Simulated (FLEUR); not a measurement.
# NbRu (C2/m) in FLEUR: further runs

One crystal, NbRu, is run at these levels: LDA; tasks: band structure, equation of state.

Everything below comes from runs of FLEUR MaX-R8.1 (later development tree). Logs are shortened: lines on timing, memory, paths and dates and some standing lists are left out, and cuts for length are marked.

**1. The structure**

It takes space group C2/m (No. 12, monoclinic). The conventional cell has a = 4.658 Å, b = 3.274 Å, c = 4.237 Å, α = 90.00°, β = 90.20°, γ = 90.00°. Ru (site symmetry 2/m) is surrounded by 4 Nb at 2.68 Å and 4 Ru at 2.85 Å. Around Nb (site symmetry 2/m) lie 4 Ru at 2.68 Å and 4 Nb at 2.85 Å.

The cell comes from a database or a generator and needn't be the stable form of this composition.

**2. Band structure, LDA**

Input file inp.xml:

```xml
<?xml version="1.0" encoding="UTF-8" standalone="no"?>
<fleurInput fleurInputVersion="0.39">
   <comment>
      NbRu                                                                                                
   </comment>
   <calculationSetup>
      <cutoffs Kmax="4.19" Gmax="13.0" GmaxXC="13.0" numbands="0"/>
      <scfLoop itmax="60" minDistance="0.00001" maxIterBroyd="15" imix="Anderson" alpha="0.05" precondParam="0.0" spinf="2.0" sdNocoIR="T"/>
      <coreElectrons ctail="T" frcor="F" kcrel="0" coretail_lmax="0"/>
      <xcFunctional name="vwn" relativisticCorrections="F"/>
      <magnetism jspins="1"/>
      <soc l_soc="F" theta="0.0" phi="0.0" spav="F"/>
      <expertModes spex="0" secvar="F"/>
      <geometryOptimization l_f="F" forcealpha="1.0" forcemix="BFGS" epsdisp="0.00001" epsforce="0.00001"/>
      <ldaU l_linMix="F" mixParam="0.05" spinf="1.0"/>
   </calculationSetup>
   <cell>
      <bzIntegration valenceElectrons="29.0" mode="hist" fermiSmearingEnergy="0.00183747">
         <kPointListSelection listName="default-1"/>
         <!-- k-points included here -->
         <xi:include xmlns:xi="http://www.w3.org/2001/XInclude" href="kpts.xml"> </xi:include>
      </bzIntegration>
      <!-- symmetry operations included here -->
      <xi:include xmlns:xi="http://www.w3.org/2001/XInclude" href="sym.xml"> </xi:include>
      <bulkLattice scale="1.0">
         <bravaisMatrix>
[... 35 lines left out ...]
         <lo type="SCLO" l="0" n="4" eDeriv="0"/>
         <lo type="SCLO" l="1" n="4" eDeriv="0"/>
         <lo type="SCLO" l="1" n="4" eDeriv="1"/>
         <lo type="SCLO" l="2" n="4" eDeriv="2"/>
         <lo type="SCLO" l="3" n="4" eDeriv="2"/>
      </species>
   </atomSpecies>
   <atomGroups>
      <atomGroup species="Ruthenium (Ru)">
         <relPos label="                   1">1.000/2.000 1.000/2.000 1.000/2.000</relPos>
         <force calculate="T" relaxXYZ="TTT"/>
      </atomGroup>
      <atomGroup species="Niobium (Nb)">
         <relPos label="                   2">.0000000000 .0000000000 .0000000000</relPos>
         <force calculate="T" relaxXYZ="TTT"/>
      </atomGroup>
   </atomGroups>
   <output dos="F" band="F" slice="F">
      <checks vchk="F" cdinf="F"/>
      <bandDOS minEnergy="-.5*Htr" maxEnergy="0.5*Htr" sigma="0.015" storeEVData="T"/>
      <vacuumDOS vacdos="F" integ="F" star="F" nstars="0" locx1="0.0" locy1="0.0" locx2="0.0" locy2="0.0" nstm="0" tworkf="0.0"/>
      <unfoldingBand unfoldBand="F" supercellX="1" supercellY="1" supercellZ="1"/>
      <plotting iplot="0" polar="F">
         <plot TwoD="T" vec1="  1.0  0.0  0.0" vec2="  0.0  1.0  0.0" vec3="  0.0  0.0  1.0" zero="  0.0  0.0  0.0" file="plot"/>
      </plotting>
      <chargeDensitySlicing numkpt="0" minEigenval="0.0" maxEigenval="0.0" nnne="0" pallst="F"/>
      <specialOutput eonly="F"/>
      <moessbauerParams electricFieldGradient="T" isomerShift="T" coreHyperfine="T" valenceHyperfine="T"/>
      <magneticCircularDichroism mcd="F" energyLo="-10.0" energyUp="0.0"/>
   </output>
  <!-- We include the file relax.xml here to enable relaxations (see documentation) -->
  <xi:include xmlns:xi="http://www.w3.org/2001/XInclude" href="relax.xml"> <xi:fallback/> </xi:include>
</fleurInput>
```

Input file crystal.txt:

```
NbRu
&input cartesian=F /
2.3289332520  -1.6371250000  0.0000000000
2.3289332520  1.6371250000  0.0000000000
-0.0144865691  0.0000000000  4.2370870204
1.8897261246
1.0 1.0 1.0

2
44 0.5000000000  0.5000000000  0.5000000000
41 0.0000000000  0.0000000000  0.0000000000

&kpt div1=10 div2=10 div3=6 gamma=T /
```

Input file inp.xml (bands):

```
<?xml version="1.0" encoding="UTF-8" standalone="no"?>
<fleurInput fleurInputVersion="0.39">
   <comment>
      NbRu                                                                                                
   </comment>
   <calculationSetup>
      <cutoffs Kmax="4.19" Gmax="13.0" GmaxXC="13.0" numbands="0"/>
      <scfLoop itmax="60" minDistance="0.00001" maxIterBroyd="15" imix="Anderson" alpha="0.05" precondParam="0.0" spinf="2.0" sdNocoIR="T"/>
      <coreElectrons ctail="T" frcor="F" kcrel="0" coretail_lmax="0"/>
      <xcFunctional name="vwn" relativisticCorrections="F"/>
      <magnetism jspins="1"/>
      <soc l_soc="F" theta="0.0" phi="0.0" spav="F"/>
      <expertModes spex="0" secvar="F"/>
      <geometryOptimization l_f="F" forcealpha="1.0" forcemix="BFGS" epsdisp="0.00001" epsforce="0.00001"/>
      <ldaU l_linMix="F" mixParam="0.05" spinf="1.0"/>
   </calculationSetup>
   <cell>
      <bzIntegration valenceElectrons="29.0" mode="hist" fermiSmearingEnergy="0.00183747">
         <kPointListSelection listName="path-1"/>
         <!-- k-points included here -->
         <xi:include xmlns:xi="http://www.w3.org/2001/XInclude" href="kpts.xml"> </xi:include>
      </bzIntegration>
      <!-- symmetry operations included here -->
      <xi:include xmlns:xi="http://www.w3.org/2001/XInclude" href="sym.xml"> </xi:include>
      <bulkLattice scale="1.0">
         <bravaisMatrix>
[... 34 lines left out ...]
         <energyParameters s="5" p="5" d="4" f="4"/>
         <lo type="SCLO" l="0" n="4" eDeriv="0"/>
         <lo type="SCLO" l="1" n="4" eDeriv="0"/>
         <lo type="SCLO" l="1" n="4" eDeriv="1"/>
         <lo type="SCLO" l="2" n="4" eDeriv="2"/>
         <lo type="SCLO" l="3" n="4" eDeriv="2"/>
      </species>
   </atomSpecies>
   <atomGroups>
      <atomGroup species="Ruthenium (Ru)">
         <relPos label="                   1">1.000/2.000 1.000/2.000 1.000/2.000</relPos>
         <force calculate="T" relaxXYZ="TTT"/>
      </atomGroup>
      <atomGroup species="Niobium (Nb)">
         <relPos label="                   2">.0000000000 .0000000000 .0000000000</relPos>
         <force calculate="T" relaxXYZ="TTT"/>
      </atomGroup>
   </atomGroups>
   <output dos="F" band="T" slice="F">
      <checks vchk="F" cdinf="F"/>
      <bandDOS minEnergy="-.5*Htr" maxEnergy="0.5*Htr" sigma="0.015" storeEVData="T"/>
      <vacuumDOS vacdos="F" integ="F" star="F" nstars="0" locx1="0.0" locy1="0.0" locx2="0.0" locy2="0.0" nstm="0" tworkf="0.0"/>
      <unfoldingBand unfoldBand="F" supercellX="1" supercellY="1" supercellZ="1"/>
      <plotting iplot="0" polar="F">
         <plot TwoD="T" vec1="  1.0  0.0  0.0" vec2="  0.0  1.0  0.0" vec3="  0.0  0.0  1.0" zero="  0.0  0.0  0.0" file="plot"/>
      </plotting>
      <chargeDensitySlicing numkpt="0" minEigenval="0.0" maxEigenval="0.0" nnne="0" pallst="F"/>
      <specialOutput eonly="F"/>
      <moessbauerParams electricFieldGradient="T" isomerShift="T" coreHyperfine="T" valenceHyperfine="T"/>
      <magneticCircularDichroism mcd="F" energyLo="-10.0" energyUp="0.0"/>
   </output>
  <!-- We include the file relax.xml here to enable relaxations (see documentation) -->
  <xi:include xmlns:xi="http://www.w3.org/2001/XInclude" href="relax.xml"> <xi:fallback/> </xi:include>
</fleurInput>
```

Potentials or basis: all-electron, FLAPW.

Run with:

```sh
$ inpgen -f crystal.txt -profile fastHighL
$ # inp.xml edited to the form shown
$ fleur_MPI
$ fleur_MPI   # second run, on inp.xml (bands)
```

Log:

```text
Welcome to FLEUR        (www.flapw.de)
      MaX-Release 8.1          (www.max-centre.eu)

 ========== k-point set info ==========
 Selected k-point list: default-1
 k-point list type: mesh
 10 x 10 x 6
 Number of k points: 172

 ------------Calculation Setup---------------------------
 Number of MPI-tasks      :            1
 Number of PE/node        :            1
 Number of OMP-threads    :            1
 Most efficient MPI parallelization for:
           1           2           4          43          86         172
 Additional eigenvalue parallelization possible
 Number of basis functions:          351
 Approximate size of matrices (H+S) per k-point:         0.002 GB
 --------------------------------------------------------
 Iteration:     1   Distance:      15.57255269 me/bohr^3
 Iteration:     2   Distance:      13.97733319 me/bohr^3
 Iteration:     3   Distance:       5.69554027 me/bohr^3
 Iteration:     4   Distance:       4.36976489 me/bohr^3
 Iteration:     5   Distance:       4.76541856 me/bohr^3
 Iteration:     6   Distance:       1.09607643 me/bohr^3
 Iteration:     7   Distance:       0.63706654 me/bohr^3
 Iteration:     8   Distance:       0.17942012 me/bohr^3
 Iteration:     9   Distance:       0.08818353 me/bohr^3
 Iteration:    10   Distance:       0.03133864 me/bohr^3
 Iteration:    11   Distance:       0.00628115 me/bohr^3
 Iteration:    12   Distance:       0.00363693 me/bohr^3
 Iteration:    13   Distance:       0.00042604 me/bohr^3
 Iteration:    14   Distance:       0.00041545 me/bohr^3
 Iteration:    15   Distance:       0.00005826 me/bohr^3
 Iteration:    16   Distance:       0.00004884 me/bohr^3
 Iteration:    17   Distance:       0.00003697 me/bohr^3
 Iteration:    18   Distance:       0.00001508 me/bohr^3
 Iteration:    19   Distance:       0.00000303 me/bohr^3

 ********************************************************************
 Run finished successfully
 Stop message:
   all done
 ********************************************************************
```

It took 2.1 min on 1 thread of Arm Neoverse V2, shared host; peak memory 0.08 GiB.

What came out:

```yaml
Free_energy: -227049.6709 eV
Band_gap_along_the_path: none (metal or under the smearing width)
Valence_electrons_inside_the_program's_atomic_spheres: Ru 14.15; Nb 10.54 (radii Ru 2.34, Nb 2.34 bohr)
```

Levels at the corners of the path, in eV from the Fermi level:
| point | band 12 | band 13 | band 14 | band 15 | band 16 | band 17 | band 18 | band 19 |
| --- | --- | --- | --- | --- | --- | --- | --- | --- |
| Γ | -2.47 | -1.60 | -0.61 | -0.22 | 0.72 | 2.61 | 2.78 | 2.99 |
| Y | -3.83 | 0.66 | 1.22 | 1.46 | 2.93 | 3.47 | 4.10 | 5.44 |
| F | -2.25 | -2.12 | -1.50 | -0.73 | 0.67 | 1.14 | 2.09 | 2.70 |
| L | -2.90 | -1.92 | -1.06 | -0.04 | 1.27 | 1.55 | 5.35 | 7.29 |
| I | -3.07 | -2.86 | -2.26 | 0.98 | 1.21 | 2.76 | 2.96 | 8.19 |
| I1 | -3.07 | -2.86 | -2.26 | 0.98 | 1.21 | 2.76 | 2.96 | 8.19 |
| Z | -1.83 | -1.47 | -0.89 | -0.67 | -0.36 | -0.22 | 1.87 | 2.00 |
| H | -2.18 | -1.55 | -1.54 | -1.53 | 0.45 | 1.14 | 1.22 | 2.84 |
| F1 | -2.25 | -2.12 | -1.50 | -0.73 | 0.67 | 1.14 | 2.09 | 2.70 |
| H1 | -2.18 | -1.55 | -1.54 | -1.53 | 0.45 | 1.14 | 1.22 | 2.84 |
| Y1 | -3.83 | 0.66 | 1.22 | 1.46 | 2.93 | 3.47 | 4.10 | 5.44 |
| X | -3.89 | 1.05 | 1.22 | 1.59 | 2.52 | 3.55 | 4.41 | 5.44 |
| Γ | -2.47 | -1.60 | -0.61 | -0.22 | 0.72 | 2.61 | 2.78 | 2.99 |
| N | -3.04 | -0.15 | 0.55 | 1.18 | 1.91 | 2.21 | 3.02 | 3.33 |
| M | -2.31 | -2.06 | -1.49 | -0.64 | 0.15 | 2.24 | 3.42 | 3.77 |
| Γ | -2.47 | -1.60 | -0.61 | -0.22 | 0.72 | 2.61 | 2.78 | 2.99 |

Core levels (eV from the Fermi level):
```csv
atom,levels
1 Ru,"1s1/2 -21893.5, 2s1/2 -3144.9, 2p1/2 -2907.6, 2p3/2 -2776.9, 3s1/2 -550.3, 3p1/2 -458.1, 3p3/2 -435.9, 3d3/2 -272.2, 3d5/2 -267.9"
2 Nb,"1s1/2 -18769.5, 2s1/2 -2622.6, 2p1/2 -2408.3, 2p3/2 -2312.7, 3s1/2 -434.0, 3p1/2 -353.3, 3p3/2 -337.8, 3d3/2 -194.7, 3d5/2 -191.8"
```

**3. Equation of state, LDA, 15.19 Å³/atom (volume scaled by 0.94)**

Changes to inp.xml since step 2:

```diff
@@ -6,3 +6,3 @@
    <calculationSetup>
-      <cutoffs Kmax="4.19" Gmax="13.0" GmaxXC="13.0" numbands="0"/>
+      <cutoffs Kmax="4.32" Gmax="13.4" GmaxXC="13.4" numbands="0"/>
       <scfLoop itmax="60" minDistance="0.00001" maxIterBroyd="15" imix="Anderson" alpha="0.05" precondParam="0.0" spinf="2.0" sdNocoIR="T"/>
@@ -24,3 +24,3 @@
       <xi:include xmlns:xi="http://www.w3.org/2001/XInclude" href="sym.xml"> </xi:include>
-      <bulkLattice scale="1.0">
+      <bulkLattice scale="0.9795861087">
          <bravaisMatrix>
@@ -34,3 +34,3 @@
       <species name="Ruthenium (Ru)" element="Ru" atomicNumber="44">
-         <mtSphere radius="2.34" gridPoints="773" logIncrement="0.016"/>
+         <mtSphere radius="2.27" gridPoints="773" logIncrement="0.016"/>
          <atomicCutoffs lmax="9" lnonsphr="9"/>
@@ -51,3 +51,3 @@
       <species name="Niobium (Nb)" element="Nb" atomicNumber="41">
-         <mtSphere radius="2.34" gridPoints="773" logIncrement="0.016"/>
+         <mtSphere radius="2.27" gridPoints="773" logIncrement="0.016"/>
          <atomicCutoffs lmax="9" lnonsphr="9"/>
```

Potentials or basis: all-electron, FLAPW.

Run with:

```sh
$ inpgen -f crystal.txt -profile fastHighL
$ # inp.xml edited to the form shown
$ fleur_MPI
```

It took 2 min on 1 thread of Arm Neoverse V2, shared host; peak memory 0.09 GiB.

Results (log left out):

- Free energy: -227049.7707 eV
- Band gap on the k mesh: none (metal or under the smearing width)
- Valence electrons inside the program's atomic spheres: Ru 13.98; Nb 10.41 (radii Ru 2.27, Nb 2.27 bohr)

**4. Equation of state, LDA, 15.51 Å³/atom (volume scaled by 0.96)**

Changes to inp.xml since step 3:

```diff
@@ -24,3 +24,3 @@
       <xi:include xmlns:xi="http://www.w3.org/2001/XInclude" href="sym.xml"> </xi:include>
-      <bulkLattice scale="0.9795861087">
+      <bulkLattice scale="0.9864848297">
          <bravaisMatrix>
```

Run with:

```sh
$ inpgen -f crystal.txt -profile fastHighL
$ # inp.xml edited to the form shown
$ fleur_MPI
```

Wall time 2.2 min (1 thread of Arm Neoverse V2, shared host); peak memory 0.09 GiB.

Results (log left out):

| Quantity | Value |
| --- | --- |
| Free energy | -227049.7565 eV |
| Band gap on the k mesh | none (metal or under the smearing width) |
| Valence electrons inside the program's atomic spheres | Ru 13.95; Nb 10.37 (radii Ru 2.27, Nb 2.27 bohr) |

**5. Equation of state, LDA, 16.15 Å³/atom**

Changes to inp.xml since step 4:

```diff
@@ -24,3 +24,3 @@
       <xi:include xmlns:xi="http://www.w3.org/2001/XInclude" href="sym.xml"> </xi:include>
-      <bulkLattice scale="0.9864848297">
+      <bulkLattice scale="1.0000000000">
          <bravaisMatrix>
```

Run with:

```sh
$ inpgen -f crystal.txt -profile fastHighL
$ # inp.xml edited to the form shown
$ fleur_MPI
```

It took 2.3 min on 1 thread of Arm Neoverse V2, shared host; peak memory 0.09 GiB.

The run converged. Its results:

```
Free energy                                           : -227049.6708 eV
Band gap on the k mesh                                : none (metal or under the smearing width)
Valence electrons inside the program's atomic spheres : Ru 13.90; Nb 10.32 (radii Ru 2.27, Nb 2.27 bohr)
```

**6. Equation of state, LDA, 16.80 Å³/atom (volume scaled by 1.04)**

Changes to inp.xml since step 5:

```diff
@@ -24,3 +24,3 @@
       <xi:include xmlns:xi="http://www.w3.org/2001/XInclude" href="sym.xml"> </xi:include>
-      <bulkLattice scale="1.0000000000">
+      <bulkLattice scale="1.0131594038">
          <bravaisMatrix>
```

Potentials or basis: all-electron, FLAPW.

Run with:

```sh
$ inpgen -f crystal.txt -profile fastHighL
$ # inp.xml edited to the form shown
$ fleur_MPI
```

Wall time 2.4 min (1 thread of Arm Neoverse V2, shared host); peak memory 0.09 GiB.

It converged, with:

```yaml
Free_energy: -227049.5215 eV
Band_gap_on_the_k_mesh: none (metal or under the smearing width)
Valence_electrons_inside_the_program's_atomic_spheres: Ru 13.85; Nb 10.26 (radii Ru 2.27, Nb 2.27 bohr)
```

**7. Equation of state, LDA, 17.12 Å³/atom (volume scaled by 1.06)**

Changes to inp.xml since step 6:

```diff
@@ -24,3 +24,3 @@
       <xi:include xmlns:xi="http://www.w3.org/2001/XInclude" href="sym.xml"> </xi:include>
-      <bulkLattice scale="1.0131594038">
+      <bulkLattice scale="1.0196128224">
          <bravaisMatrix>
```

Run with:

```sh
$ inpgen -f crystal.txt -profile fastHighL
$ # inp.xml edited to the form shown
$ fleur_MPI
```

Wall time 2.5 min (1 thread of Arm Neoverse V2, shared host); peak memory 0.09 GiB.

It converged, with:

```yaml
Free_energy: -227049.4273 eV
Band_gap_on_the_k_mesh: none (metal or under the smearing width)
Valence_electrons_inside_the_program's_atomic_spheres: Ru 13.83; Nb 10.24 (radii Ru 2.27, Nb 2.27 bohr)
```

**8. Equation of state, LDA**

No new run: the results of the series are fitted here.

What came out:

```yaml
Equilibrium_volume: "15.14 Å³/atom (rough: see the caveat)"
Bulk_modulus_at_fixed_shape_and_positions: 263 GPa (rough)
```

Energy against volume, from the lowest point:
```csv
volume (Å³/atom),energy (meV/atom)
15.186,0.00
15.509,7.08
16.155,49.93
16.801,124.58
17.124,171.71
```

Caveat: the minimum lies near or beyond the end of the volumes run; the cell was scaled at fixed shape and fractional positions, which overstates the stiffness of a crystal with free parameters, most of all of layers and chains.
